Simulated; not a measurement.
## LiAlSiO4: ¹⁷O NMR of the central transition

Cell: a structure deposited in the COD, atoms as given.

Space group R3:H (No. 146); a = 13.5320, c = 9.0440 Å, γ = 120.00°.

```
site  Wyckoff  site symmetry       x       y       z
 Li1       9b              1  0.9828  0.1889  0.2514
 Li4       9b              1  0.0208  0.8117  0.7535
 Al7       9b              1  0.1363  0.4517  0.5842
Al10       9b              1  0.7916  0.9886  0.4175
Si13       9b              1  0.8634  0.5464  0.4164
Si16       9b              1  0.2089  0.0108  0.5829
 O19       9b              1  0.9138  0.1234  0.4429
 O22       9b              1  0.0989  0.8828  0.5651
 O25       9b              1  0.9339  0.1342  0.7400
 O28       9b              1  0.0658  0.8659  0.2431
 O31       9b              1  0.2289  0.7787  0.7297
 O34       9b              1  0.7630  0.2139  0.2796
 O37       9b              1  0.0024  0.3247  0.5843
 O40       9b              1  0.9879  0.6629  0.4165
```

One atom of each set is listed; the run and its k-mesh use a cell of 42 atoms with edges of 8.37, 8.37, 8.37 Å.

Method: Kohn–Sham DFT, PBE, plane waves and PAW, scalar-relativistic, 420 eV cutoff, Γ-centred 4×4×4 k-points, Fermi–Dirac smearing 0.02 eV.

¹⁷O has I = 5/2 and Q = -25.58 mb (Pyykkö 2018); at 11.7 T its Larmor frequency is ν₀ = 67.6 MHz. Only the quadrupole interaction is simulated: positions count from each site's isotropic chemical shift, and J coupling is left out, as are shift anisotropy and dipolar coupling, which fast spinning averages.

Question: What does the ¹⁷O spectrum (fast magic-angle spinning) show for each site?

Answer: 

| site | first shell | C_Q (MHz) | η | P_Q (MHz) | δ_QIS (ppm) | breadth (kHz) |
| --- | --- | --- | --- | --- | --- | --- |
| O19 | 1 Si at 1.62 Å, 1 Al at 1.76 Å, 1 Li at 1.96 Å | -3.98 | 0.49 | 4.14 | -22.5 | 3.53 |
| O22 | 1 Si at 1.63 Å, 1 Al at 1.75 Å, 1 Li at 1.98 Å | -3.85 | 0.52 | 4.02 | -21.2 | 3.33 |
| O25 | 1 Si at 1.64 Å, 1 Al at 1.78 Å, 1 Li at 2.02 Å; also 1 Li at 3.07 Å | -3.78 | 0.70 | 4.08 | -21.9 | 3.40 |
| O28 | 1 Si at 1.64 Å, 1 Al at 1.77 Å, 1 Li at 1.98 Å; also 1 Li at 3.08 Å | -3.86 | 0.64 | 4.11 | -22.2 | 3.47 |
| O31 | 1 Si at 1.63 Å, 1 Al at 1.75 Å, 1 Li at 2.04 Å; also 2 Li at 3.07–3.24 Å | -3.93 | 0.62 | 4.17 | -22.9 | 3.57 |
| O34 | 1 Si at 1.63 Å, 1 Al at 1.76 Å, 1 Li at 2.00 Å; also 2 Li at 3.17–3.24 Å | -4.15 | 0.48 | 4.30 | -24.4 | 3.82 |
| O37 | 1 Si at 1.63 Å, 1 Al at 1.77 Å, 1 Li at 1.95 Å | -3.89 | 0.67 | 4.18 | -22.9 | 3.57 |
| O40 | 1 Si at 1.63 Å, 1 Al at 1.76 Å, 1 Li at 1.97 Å | -4.02 | 0.63 | 4.28 | -24.1 | 3.76 |

δ_QIS = −(ν_Q²/30ν₀²)[I(I+1) − 3/4](1 + η²/3) × 10⁶ ppm with ν_Q = 3|C_Q|/[2I(2I−1)]; it falls as 1/B₀² in ppm, and the breadth as 1/B₀ in kHz.

At O19 and O34 V_zz points along its shortest bond, to Si (within 11°) in each case.

The largest force is 0.4 eV/Å, so the atoms aren't at the calculated equilibrium and relaxing them would move these values.

Hardware: 1 thread of Arm Neoverse V2 (aarch64; 32 cores open to the job, memory cap 3.0 GiB, no GPU), a shared host with a load of 0.6 a core. Wall time 2.9 min, CPU time 2.9 min, peak memory 1.2 GiB.
